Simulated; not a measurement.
Band structure of BaHCl

```xyz
6
Lattice="4.4080 0.0000 0.0000 0.0000 4.4080 0.0000 0.0000 0.0000 7.2020" Properties=species:S:1:pos:R:3 pbc="T T T"
Ba    0.0000    2.2040    1.5484
Ba    2.2040    0.0000    5.6536
H     0.0000    0.0000    0.0000
H     2.2040    2.2040    0.0000
Cl    0.0000    2.2040    4.6813
Cl    2.2040    0.0000    2.5207
```

Atom numbers follow the list: Ba1, Ba2, H3, H4, Cl5, Cl6.

Conventional cell: a = 4.408 Å, b = 4.408 Å, c = 7.202 Å, α = 90.00°, β = 90.00°, γ = 90.00°. Ba (atom 1) has 4 H at 2.69 Å as nearest neighbours. H (atom 3) is surrounded by 4 Ba at 2.69 Å. Around Cl (atom 5) lie 5 Ba at 3.13 to 3.27 Å and 4 H at 3.35 Å.

The cell is COD entry 9009159, as deposited and not checked against the literature; nothing was relaxed.

No spin–orbit coupling, which matters for the heavy atoms here.

Level of theory: DFT, PBE, all-electron LAPW, scalar-relativistic.

Sampling and basis: a Γ-centred 6×6×4 k mesh, Fermi–Dirac smearing of 0.02 eV, basis error target 0.5 meV/atom, no spin polarisation.

Points in fractions of the reciprocal vectors of this cell: Γ (0, 0, 0), X (0, 0.5, 0), M (0.5, 0.5, 0), Z (0, 0, 0.5), R (0, 0.5, 0.5), A (0.5, 0.5, 0.5). The path joins them by straight lines in the order Γ–X–M–Γ–Z–R–A–Z–X; legs that retrace an earlier one aren't tabulated. Energies are in eV from the top of the valence band.

Task: List the levels at A between -20 and 6 eV.

Result: -14.08 (×2), -11.29 (×2), -11.13 (×2), -10.87 (×2), -2.87 (×2), -2.54 (×2), -1.92 (×2), -0.28 (×2), 5.28 (×2), 5.99 (×2).

Task: List the levels at X between -20 and 6 eV.

Result: -14.23 (×2), -11.19 (×2), -10.83 (×2), -10.71 (×2), -2.97 (×2), -2.46 (×2), -2.15 (×2), -0.29 (×2), 4.86 (×2), 5.18 (×2), 5.56 (×2).

Task: List the levels at Z between -20 and 6 eV.

Result: -14.32, -13.95, -11.16, -10.92 (×2), -10.86 (×2), -10.68, -2.92, -2.79, -2.44 (×2), -1.84 (×2), -0.25, 0.00, 3.28, 4.29, 5.28 (×2).

Task: What is the band gap?

Result: 3.28 eV, direct at Z (0, 0, 0.5).

The run behind this (6 atoms in its input) took 15 s (wall time) on 2 threads (processor not recorded). The program was a development build.
